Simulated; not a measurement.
The system is MnS.

```
Mn S
1.0
     0.00000    2.47346    2.47346
     2.47346    0.00000    2.47346
     2.47346    2.47346    0.00000
Mn S
1 1
Cartesian
  0.0000 0.0000 0.0000
  3.7102 3.7102 3.7102
```

The cell is a database's computed one.

Base run:

| Item | Value |
| --- | --- |
| Program | unnamed code |
| Functional | r2SCAN |
| Potentials or basis | built-in PAW |
| Cutoff | 500 eV |
| Density cutoff | 2000 eV |
| k mesh | 9 × 9 × 9 |
| Occupations | fermi-dirac, width 0.05 eV |
| Spin | collinear spin, ferromagnetic start |
| Starting moments | [4.0, 0.0] μB |
| Hubbard terms | Mn d U = 1 eV |

Its results: band gap on the k mesh none (metal or under the smearing width); pressure 43.8 GPa; net moment 4.19 μB per cell; site moments Mn +3.50; S +0.06 μB.

Question: The run is repeated on the same cell with these changes: hubbard terms from Mn d U = 1 eV to Mn d U = 2 eV. What comes out?

Answer: Band gap on the k mesh none (metal or under the smearing width); pressure 49.8 GPa; net moment 4.39 μB per cell; site moments Mn +3.65; S +0.06 μB.

Caveats: the magnetic or orbital state may not be the lowest; the pressure on the cell as given is tens of GPa; a cell with one magnetic atom can't hold antiferromagnetic order, which such compounds often take; the PAW data sets come from PBE, with cores solved anew for the run's functional, which leaves a small shift of forces and pressure.

Not every run made on this cell is shown here.

Timing: of two timed runs behind this (r2SCAN+U band structure; inputs of 2 atoms), the shorter needed 5.7 s of wall time and the longer 14 s, on 2 threads of AMD EPYC 9R45 (Zen 5). Launch command: `dft run input.yaml --threads 2 --pin off --max-ram 5632MiB --backend cpu --events-out ev --progress --plain --runs-dir out`. The hosts were shared, and the program was a development build.
